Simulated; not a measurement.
Runs of the program on PbO (Litharge). Symmetry: P4/nmm, No. 129, tetragonal system. The conventional cell has a = 3.990 Å, b = 3.990 Å, c = 5.010 Å, α = 90.00°, β = 90.00°, γ = 90.00°. Pb (site symmetry 4mm) is surrounded by 4 O at 2.33 Å. Around O (site symmetry -4m2) lie 4 Pb at 2.33 Å.

```tsv
task	level	potentials or basis	k mesh	cutoff (eV)	smearing	phonons	basis error allowed	gap on the mesh (eV)	pressure (GPa)	largest force (eV/Å)
single point	PBE	all-electron LAPW, scalar-relativistic	4 × 4 × 4	294	fermi-dirac 0.04 eV	-	0.002 eV/atom	1.15	3.0	0.01
elastic constants	PBE	all-electron LAPW, scalar-relativistic	5 × 5 × 4	314	fermi-dirac 0.05 eV	-	0.002 eV/atom	1.62	3.0	-
phonons	PBEsol	all-electron PAW datasets made for the crystal	7 × 7 × 6	360	fermi-dirac 0.05 eV	method dfpt	-	1.36	-	-
phonons	PBE	all-electron LAPW, scalar-relativistic	7 × 7 × 6	314	fermi-dirac 0.05 eV	-	0.002 eV/atom	(a)	-	0.01
```

Alike in all rows: no spin polarisation; cell as given.

**Question.** Estimate the missing entries.

**Answer.** (a) 1.41.

Caveats: spin-orbit coupling is left out, which as a rule narrows the gap of such compounds by several tenths of an eV; an odd mesh through Γ misses points on the zone boundary, where band edges often lie (some runs); the cell is more than 3 GPa from zero pressure, which shifts response properties (some runs); the program warned that the printed levels may be off, so bands, gaps and densities of states are rough (some runs).

A k mesh can miss the band edges, and the runs leave out spin-orbit coupling on Pb.

The runs don't all hold the same shells in valence.

Wall-clock times: PBE single point (4 atoms), 14 s; PBE phonon run, 6.3 min; PBEsol phonon run, 6.4 min; PBE elastic-constant run (4 atoms), 11 min. They ran on 2 threads of Intel Xeon at 2.7 GHz. Launch command: `dft run input.yaml --threads 2 --pin off --max-ram 6144MiB --backend cpu --events-out ev --progress --plain --runs-dir out`. Each time covers all that its run computed. The hosts were shared, so the times are rough. The program was a development build.
